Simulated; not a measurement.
Runs of the program on TiSe2. It takes space group P-3m1 (No. 164, trigonal). The conventional cell has a = 3.536 Å, b = 3.536 Å, c = 6.004 Å, α = 90.00°, β = 90.00°, γ = 120.00°. Se (site symmetry 3m) has 3 Ti at 2.55 Å as nearest neighbours. Ti (site symmetry -3m) has 6 Se at 2.55 Å as nearest neighbours.

```csv
task,level,spin,cell,k mesh,smearing,points for each segment of the path,gap on the mesh (eV),pressure (GPa),relaxed volume (Å³/atom),largest force (eV/Å)
relaxation of cell and atoms,PBEsol+D3(BJ),off,relaxed,9 × 9 × 5,fermi-dirac 0.05 eV,-,-,0.0,(b),-
relaxation of cell and atoms,revPBE,off,relaxed,9 × 9 × 5,fermi-dirac 0.05 eV,-,-,0.0,31.40,-
band structure,revPBE,off,as given,9 × 9 × 5,fermi-dirac 0.05 eV,14,none,3.2,-,0.13
single point,PBE,off,as given,9 × 9 × 5,gaussian 0.022 eV,-,none,1.4,-,0.07
single point,PBE,off,as given,9 × 9 × 5,gaussian 0.023 eV,-,none,1.4,-,0.07
single point,PBE,off,as given,9 × 9 × 5,gaussian 0.027 eV,-,none,1.4,-,0.07
relaxation of cell and atoms,BLYP+D3(BJ),off,relaxed,9 × 9 × 5,fermi-dirac 0.05 eV,-,none,0.0,20.48,-
single point,PBE,off,as given,9 × 9 × 5,gaussian 0.03 eV,-,none,1.4,-,0.07
single point,PBE,off,as given,9 × 9 × 5,gaussian 0.021 eV,-,none,1.4,-,0.07
single point,PBE,off,as given,9 × 9 × 5,gaussian 0.024 eV,-,none,1.4,-,0.07
single point,PBE,off,as given,9 × 9 × 5,gaussian 0.018 eV,-,none,1.4,-,0.07
band structure,PBEsol,"SOC, no magnetisation",as given,7 × 7 × 4,fermi-dirac 0.05 eV,14,none,-2.3,-,(a)
```

Alike in all rows: potentials or basis built-in PAW; cutoff (eV) 420.

**Question.** Estimate the missing entries.

**Answer.** (a) 0.09; (b) 19.13.

Caveats: this functional lacks dispersion, which binds the layers, so the pressure and a relaxed spacing across them are unreliable (some runs); the PAW data sets come from PBE, with cores solved anew for the run's functional, which leaves a small shift of forces and pressure (some runs); the plane-wave basis is chosen anew once the cell has moved, so the energies of steps on either side of that aren't comparable (some runs); the volume moved by -12 % from the deposited cell, more than functionals usually miss (some runs); the volume moved by over 15 % (some runs); this functional lacks dispersion, which binds the layers, so the pressure and a relaxed spacing across them are unreliable, and here the layers came unbound (some runs); the volume moved by +45 % from the deposited cell, more than functionals usually miss (some runs).

A k mesh can miss the band edges, and rows without SOC leave out spin-orbit coupling on Se.

A gap of «none» marks a metal or a gap under the smearing width.

Wall-clock times with 3 atoms in the input: PBE single point (7 runs), 7.1 to 12 s each; revPBE band structure, 24 s; PBEsol+D3(BJ) cell relaxation, 26 s; BLYP+D3(BJ) cell relaxation, 91 s; PBEsol band structure with spin-orbit coupling, 94 s; revPBE cell relaxation, 3.4 min. They ran on 2 threads of Intel Xeon at 2.5 GHz (Skylake/Cascade Lake). Launch command: `dft run input.yaml --threads 2 --pin off --max-ram 5632MiB --backend cpu --events-out ev --progress --plain --runs-dir out`. Each time covers all that its run computed. The hosts were shared, and the program was a development build.
